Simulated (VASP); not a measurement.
# FeBiO3 (R3c) in VASP: single point with PBEsol+U

Aim: the single point of FeBiO3 with PBEsol+U.

Program: VASP 6.6.1. These are calculated values, not measurements. Logs are shortened: lines on timing, memory, paths and dates and some standing lists are left out, and cuts for length are marked.

### Step 1. The cell of the first run

The structure is trigonal, space group R3c (No. 161). The conventional cell has a = 5.588 Å, b = 5.588 Å, c = 13.867 Å, α = 90.00°, β = 90.00°, γ = 120.00°. Within 2.6 Å of Fe (site symmetry 3) lie 6 O at 1.97 to 2.13 Å. Within 3.1 Å of Bi (site symmetry 3) lie 6 O at 2.31 to 2.45 Å. Within 2.6 Å of O (site symmetry 1) lie 2 Fe at 1.97 to 2.13 Å and 2 Bi at 2.31 to 2.45 Å.

### Step 2. Single point, PBEsol+U, collinear spin, ferromagnetic start

File INCAR:

```
SYSTEM = FeBiO3
PREC = Accurate
ENCUT = 520
EDIFF = 1E-6
ISMEAR = 0
SIGMA = 0.02
LREAL = .FALSE.
LASPH = .TRUE.
NELM = 150
ALGO = Normal
ISIF = 2
LWAVE = .FALSE.
LCHARG = .FALSE.
ISPIN = 2
MAGMOM = 4.33 4.33 0 0 0.21 0.21 0.21 0.21 0.21 0.21
LORBIT = 11
LMAXMIX = 4
LDAU = .TRUE.
LDAUTYPE = 2
LDAUL = 2 -1 -1
LDAUU = 5.3 0 0
LDAUJ = 0 0 0
LDAUPRINT = 1
GGA = PS
NBANDS = 56
```

File KPOINTS:

```
Automatic mesh
0
G
  6 6 6
  0 0 0
```

File POSCAR:

```
FeBiO3
1.0
    2.7938000000      1.6130011821      4.6223333333
   -2.7938000000      1.6130011821      4.6223333333
    0.0000000000     -3.2260023641      4.6223333333
Fe Bi O
2 2 6
Direct
    0.2232854451      0.2232854451      0.2232854451
    0.7232854451      0.7232854451      0.7232854451
   -0.0009071623     -0.0009071623     -0.0009071623
    0.4990928377      0.4990928377      0.4990928377
    0.3869321763      0.5404279024      0.9343616385
    0.9343616385      0.3869321763      0.5404279024
    0.5404279024      0.9343616385      0.3869321763
    0.4343616385      0.0404279024      0.8869321763
    0.0404279024      0.8869321763      0.4343616385
    0.8869321763      0.4343616385      0.0404279024
```

Potentials or basis: VASP PAW PBE potentials, release 64 (Fe, Bi_d, O).

Launch:

```console
cat potpaw_PBE.64/Fe/POTCAR potpaw_PBE.64/Bi_d/POTCAR potpaw_PBE.64/O/POTCAR > POTCAR
mpirun -np 1 vasp_std > vasp.out
```

OUTCAR:

```text
SYSTEM = FeBiO3
   PREC = Accurate
   ENCUT = 520
   EDIFF = 1E-6
   ISMEAR = 0
   LREAL = .FALSE.
   LASPH = .TRUE.
   NELM = 150
   ISIF = 2
   ISPIN = 2
   LORBIT = 11
   GGA = PS

 ion  position               nearest neighbor table
   1  0.223  0.223  0.223-   6 1.97   7 1.97   5 1.97   8 2.13  10 2.13   9 2.13   3 3.11   4 3.32
                             4 3.32   4 3.32
   2  0.723  0.723  0.723-  10 1.97   8 1.97   9 1.97   7 2.13   6 2.13   5 2.13   4 3.11   3 3.32
                             3 3.32   3 3.32
   3  0.999  0.999  0.999-   9 2.31  10 2.31   8 2.31   5 2.45   6 2.45   7 2.45   1 3.11   2 3.32
                             2 3.32   2 3.32
   4  0.499  0.499  0.499-   5 2.31   6 2.31   7 2.31   9 2.45  10 2.45   8 2.45   2 3.11   1 3.32
                             1 3.32   1 3.32
   5  0.387  0.540  0.934-   1 1.97   2 2.13   4 2.31   3 2.45
   6  0.934  0.387  0.540-   1 1.97   2 2.13   4 2.31   3 2.45
   7  0.540  0.934  0.387-   1 1.97   2 2.13   4 2.31   3 2.45
   8  0.434  0.040  0.887-   2 1.97   1 2.13   3 2.31   4 2.45
   9  0.040  0.887  0.434-   2 1.97   1 2.13   3 2.31   4 2.45
  10  0.887  0.434  0.040-   2 1.97   1 2.13   3 2.31   4 2.45

  LATTYP: Found a trigonal (rhomboedric) cell.
 ALAT       =     5.6367594146
 COS(alpha) =     0.5086831894

  Lattice vectors:

 A1 = (   2.7938000000,   1.6130011821,   4.6223333333)
 A2 = (  -2.7938000000,   1.6130011821,   4.6223333333)
 A3 = (   0.0000000000,  -3.2260023641,   4.6223333333)

Analysis of symmetry for initial positions (statically):
=====================================================================
 Subroutine PRICEL returns:
 Original cell was already a primitive cell.

 Routine SETGRP: Setting up the symmetry group for a
 trigonal (rhombohedral) supercell.

 Subroutine GETGRP returns: Found  6 space group operations
 (whereof  3 operations were pure point group operations)
 out of a pool of 12 trial point group operations.

The static configuration has the point symmetry C_3 .
 The point group associated with its full space group is C_3v.

Analysis of symmetry for dynamics (positions and initial velocities):
=====================================================================
 Subroutine PRICEL returns:
 Original cell was already a primitive cell.

 Routine SETGRP: Setting up the symmetry group for a
 trigonal (rhombohedral) supercell.

 Subroutine GETGRP returns: Found  6 space group operations
 (whereof  3 operations were pure point group operations)
 out of a pool of 12 trial point group operations.

The dynamic configuration has the point symmetry C_3 .
 The point group associated with its full space group is C_3v.

Analysis of structural, dynamic, and magnetic symmetry:
=====================================================================
 Subroutine PRICEL returns:
 Original cell was already a primitive cell.

 Routine SETGRP: Setting up the symmetry group for a
 trigonal (rhombohedral) supercell.

 Subroutine GETGRP returns: Found  6 space group operations
 (whereof  3 operations were pure point group operations)
 out of a pool of 12 trial point group operations.

The overall configuration has the point symmetry C_3 .
 The point group associated with its full space group is C_3v.

 Subroutine INISYM returns: Found  6 space group operations
 (whereof  3 operations are pure point group operations),
 and found     1 'primitive' translations

----------------------------------------------------------------------------------------
[... 182 lines left out ...]
  o =  0.9850  v =  0.7406  0.2690 -0.0000  0.5654 -0.2439  0.0000  0.0000  0.0000  0.0000  0.0000      0.0000  0.0000  0.0000  0.0000  0.0000  0.0000  0.0000  0.0000  0.0000  0.0000
  o =  0.9854  v =  0.0000  0.0000  1.0000 -0.0000  0.0000  0.0000  0.0000  0.0000  0.0000  0.0000      0.0000  0.0000  0.0000  0.0000  0.0000  0.0000  0.0000  0.0000  0.0000  0.0000
  o =  1.0611  v = -0.5627  0.2366  0.0000  0.7430  0.2746  0.0000  0.0000  0.0000  0.0000  0.0000      0.0000  0.0000  0.0000  0.0000  0.0000  0.0000  0.0000  0.0000  0.0000  0.0000
  o =  1.0611  v =  0.2746 -0.7430 -0.0000  0.2366  0.5627  0.0000  0.0000  0.0000  0.0000  0.0000      0.0000  0.0000  0.0000  0.0000  0.0000  0.0000  0.0000  0.0000  0.0000  0.0000

atom =   2  type =  1  l = 2

 onsite density matrix

spin component  1

  1.0148  0.0256 -0.0000 -0.0269 -0.0000
  0.0256  1.0312  0.0000  0.0000 -0.0269
 -0.0000  0.0000  0.9854 -0.0000  0.0000
 -0.0269  0.0000 -0.0000  1.0312 -0.0256
 -0.0000 -0.0269  0.0000 -0.0256  1.0148

spin component  2

  0.1478  0.0444 -0.0000 -0.0686 -0.0000
  0.0444  0.1851 -0.0000 -0.0000 -0.0686
 -0.0000 -0.0000  0.0807 -0.0000  0.0000
 -0.0686 -0.0000 -0.0000  0.1851 -0.0444
 -0.0000 -0.0686  0.0000 -0.0444  0.1478

 occupancies and eigenvectors

  o =  0.0807  v =  0.0000  0.0000  0.0000  0.0000  0.0000  0.0000 -0.0000  1.0000 -0.0000 -0.0000      0.0000  0.0000  0.0000  0.0000  0.0000  0.0000  0.0000  0.0000  0.0000  0.0000
  o =  0.0826  v =  0.0000  0.0000  0.0000  0.0000  0.0000  0.1813 -0.5878 -0.0000 -0.2077 -0.7606      0.0000  0.0000  0.0000  0.0000  0.0000  0.0000  0.0000  0.0000  0.0000  0.0000
  o =  0.0826  v =  0.0000  0.0000  0.0000  0.0000  0.0000  0.7606 -0.2077 -0.0000  0.5878  0.1813      0.0000  0.0000  0.0000  0.0000  0.0000  0.0000  0.0000  0.0000  0.0000  0.0000
  o =  0.2503  v =  0.0000  0.0000  0.0000  0.0000  0.0000 -0.5871 -0.1787 -0.0000  0.7612 -0.2097      0.0000  0.0000  0.0000  0.0000  0.0000  0.0000  0.0000  0.0000  0.0000  0.0000
  o =  0.2503  v =  0.0000  0.0000  0.0000  0.0000  0.0000  0.2097  0.7612 -0.0000  0.1787 -0.5871      0.0000  0.0000  0.0000  0.0000  0.0000  0.0000  0.0000  0.0000  0.0000  0.0000
  o =  0.9850  v =  0.2440 -0.5654  0.0000 -0.2689 -0.7406  0.0000  0.0000  0.0000  0.0000  0.0000      0.0000  0.0000  0.0000  0.0000  0.0000  0.0000  0.0000  0.0000  0.0000  0.0000
  o =  0.9850  v =  0.7406 -0.2689  0.0000  0.5654  0.2440  0.0000  0.0000  0.0000  0.0000  0.0000      0.0000  0.0000  0.0000  0.0000  0.0000  0.0000  0.0000  0.0000  0.0000  0.0000
  o =  0.9854  v = -0.0000  0.0000  1.0000  0.0000  0.0000  0.0000  0.0000  0.0000  0.0000  0.0000      0.0000  0.0000  0.0000  0.0000  0.0000  0.0000  0.0000  0.0000  0.0000  0.0000
  o =  1.0611  v = -0.5627 -0.2366 -0.0000  0.7430 -0.2746  0.0000  0.0000  0.0000  0.0000  0.0000      0.0000  0.0000  0.0000  0.0000  0.0000  0.0000  0.0000  0.0000  0.0000  0.0000
  o =  1.0611  v =  0.2746  0.7430  0.0000  0.2366 -0.5627  0.0000  0.0000  0.0000  0.0000  0.0000      0.0000  0.0000  0.0000  0.0000  0.0000  0.0000  0.0000  0.0000  0.0000  0.0000

 number of electron      81.9999978 magnetization       9.9999999

 Free energy of the ion-electron system (eV)
  ---------------------------------------------------
  ext. energy  EPLUGINS =         0.00000000
  ---------------------------------------------------
  free energy    TOTEN  =       -65.78753061 eV

  energy without entropy =      -65.78753061  energy(sigma->0) =      -65.78753061

 E-fermi :   5.5386     XC(G=0): -11.5799

 val. band max:        5.4521745954   @ k =   0.5000   0.5000   0.1667
 cond. band min:       7.3761253795   @ k =   0.5000   0.3333  -0.0000
 fundamental gap:      1.9239507841
 Fermi energy:         5.5385813267

 spin component 1

 k-point     1 :       0.0000    0.0000    0.0000
  band No.  band energies     occupation
      1     -16.5211      1.00000
      2     -16.5211      1.00000
      3     -16.4235      1.00000
      4     -16.4147      1.00000
      5     -16.4147      1.00000
      6     -16.3630      1.00000
[... 2681 lines left out ...]
     52      11.3831      0.00000
     53      16.2180      0.00000

 [... further k-points ...]

 [bands above 53 left out]

------------------------ aborting loop because EDIFF is reached ----------------------------------------

  FORCE on cell =-STRESS in cart. coord.  units (eV):
  Direction    XX          YY          ZZ          XY          YZ          ZX
  --------------------------------------------------------------------------------------
  -------------------------------------------------------------------------------------
  Total       -1.8284316     -1.8284316     -1.5228465      0.0000000     -0.0000000      0.0000000
  in kB      -23.4394166    -23.4394166    -19.5219949      0.0000000     -0.0000000      0.0000000
  external PRESSURE =     -22.1336094 kB  Pullay stress =       0.0000000 kB

 VOLUME and BASIS-vectors are now :
 -----------------------------------------------------------------------------
  energy-cutoff  :      520.00
  volume of cell :      124.98
      direct lattice vectors                 reciprocal lattice vectors
     2.793800000  1.613001182  4.622333333     0.178967714  0.103327058  0.072113651
    -2.793800000  1.613001182  4.622333333    -0.178967714  0.103327058  0.072113651
     0.000000000 -3.226002364  4.622333333     0.000000000 -0.206654116  0.072113651

 POSITION                                       TOTAL-FORCE (eV/Angst)
 -----------------------------------------------------------------------------------
      0.00000      0.00000      3.09630        -0.000000     -0.000000     -0.160730
      0.00000      0.00000     10.02980        -0.000000     -0.000000     -0.160730
      0.00000      0.00000     13.85442        -0.000000     -0.000000     -0.045980
      0.00000      0.00000      6.92092        -0.000000     -0.000000     -0.045980
     -0.42884     -1.51842      8.60550         0.110350     -0.134608      0.068903
      1.52941      0.38783      8.60550         0.061399      0.162870      0.068903
     -1.10057      1.13059      8.60550        -0.171749     -0.028262      0.068903
      1.10057     -2.09541      6.29433         0.171749     -0.028262      0.068903
     -2.36496      0.09458      6.29433        -0.110350     -0.134608      0.068903
      1.26439      2.00083      6.29433        -0.061399      0.162870      0.068903
 -----------------------------------------------------------------------------------
    total drift:                               -0.000000      0.000001     -0.000384

  FREE ENERGIE OF THE ION-ELECTRON SYSTEM (eV)
  ---------------------------------------------------
  free  energy   TOTEN  =       -65.7875306093 eV

  energy  without entropy=      -65.7875306093  energy(sigma->0) =      -65.78753061

 total charge

# of ion       s       p       d       tot
------------------------------------------
    1        0.382   0.540   5.797   6.719
    2        0.382   0.540   5.797   6.719
    3        1.644   0.863  10.029  12.536
    4        1.644   0.863  10.029  12.536
    5        1.564   3.418   0.000   4.982
    6        1.564   3.418   0.000   4.982
    7        1.564   3.418   0.000   4.982
    8        1.564   3.418   0.000   4.982
    9        1.564   3.418   0.000   4.982
   10        1.564   3.418   0.000   4.982
--------------------------------------------------
tot         13.438  23.310  31.651  68.400

 magnetization (x)

# of ion       s       p       d       tot
------------------------------------------
    1        0.025   0.041   4.322   4.388
    2        0.025   0.041   4.322   4.388
    3        0.005   0.009   0.001   0.015
    4        0.005   0.009   0.001   0.015
    5        0.010   0.165   0.000   0.174
    6        0.010   0.165   0.000   0.174
    7        0.010   0.165   0.000   0.174
    8        0.010   0.165   0.000   0.174
    9        0.010   0.165   0.000   0.174
   10        0.010   0.165   0.000   0.174
--------------------------------------------------
tot          0.117   1.088   8.646   9.852
```

Run time: 8.2 min. Hardware: 1 thread of Intel Xeon Platinum 8559C (Emerald Rapids), shared host; peak memory 0.53 GiB.

What came out:

- Free energy: -65.7875 eV
- Pressure: -2.2 GPa
- Largest force: 0.187 eV/Å
- Band gap on the k mesh: 1.92 eV, indirect (least direct gap 2.01 eV)
- Net moment: 10.00 μB per cell
- Site moments: Fe +4.39; Bi +0.01; O +0.17 μB
- Valence electrons inside the program's atomic spheres: Fe 6.72; Bi 12.54; O 4.98

Forces in eV/Å, atoms in the order of the input:
```
Fe   0.000  0.000 -0.161
Fe   0.000  0.000 -0.161
Bi   0.000  0.000 -0.046
Bi   0.000  0.000 -0.046
O    0.110 -0.135  0.069
O    0.061  0.163  0.069
O   -0.172 -0.028  0.069
O    0.172 -0.028  0.069
O   -0.110 -0.135  0.069
O   -0.061  0.163  0.069
```

Stress tensor (GPa, compression positive):
```
-2.34  0.00  0.00
 0.00 -2.34  0.00
 0.00  0.00 -1.95
```

Levels at points of the mesh, in eV from the valence-band top:
Spin up:
```tsv
k point	band 43	band 44	band 45	band 46	band 47	band 48	band 49	band 50
(0.00, 0.00, 0.00)	-0.71	-0.68	-0.03	-0.03	5.37	5.37	5.94	6.10
(0.50, 0.00, 0.00)	-0.71	-0.71	-0.25	-0.25	3.87	3.87	5.22	5.22
(0.50, 0.50, 0.00)	-1.13	-0.33	-0.24	-0.04	3.14	4.46	4.59	5.39
(0.50, 0.50, 0.50)	-0.78	-0.78	-0.15	-0.15	3.57	3.57	5.64	5.64
```
Spin down:
```csv
k point,band 32,band 33,band 34,band 35,band 36,band 37,band 38,band 39,band 40,band 41
"(0.00, 0.00, 0.00)",-1.32,-0.78,-0.78,-0.57,-0.48,2.02,2.02,2.21,2.21,2.29
"(0.50, 0.00, 0.00)",-1.57,-1.31,-1.31,-0.53,-0.53,2.05,2.05,2.28,2.28,2.62
"(0.50, 0.50, 0.00)",-1.40,-1.37,-1.20,-0.89,-0.13,2.07,2.12,2.39,2.44,2.47
"(0.50, 0.50, 0.50)",-1.53,-1.53,-1.53,-0.19,-0.19,2.30,2.30,2.39,2.39,2.39
```

Eigenvalues of the final occupation matrices:
```csv
site,spin,trace,eigenvalues
site 1 d,1,5.08,0.98 0.98 0.99 1.06 1.06
site 1 d,2,0.75,0.08 0.08 0.08 0.25 0.25
site 2 d,1,5.08,0.98 0.98 0.99 1.06 1.06
site 2 d,2,0.75,0.08 0.08 0.08 0.25 0.25
```

Caveat: the PAW data sets were made with another functional, which shifts forces and pressure a little; spin-orbit coupling is left out, which moves the levels of the heavy elements; only a ferromagnetic start was run, and an antiferromagnetic order may lie lower in energy. The state reached can hang on the start; a lower one may exist.
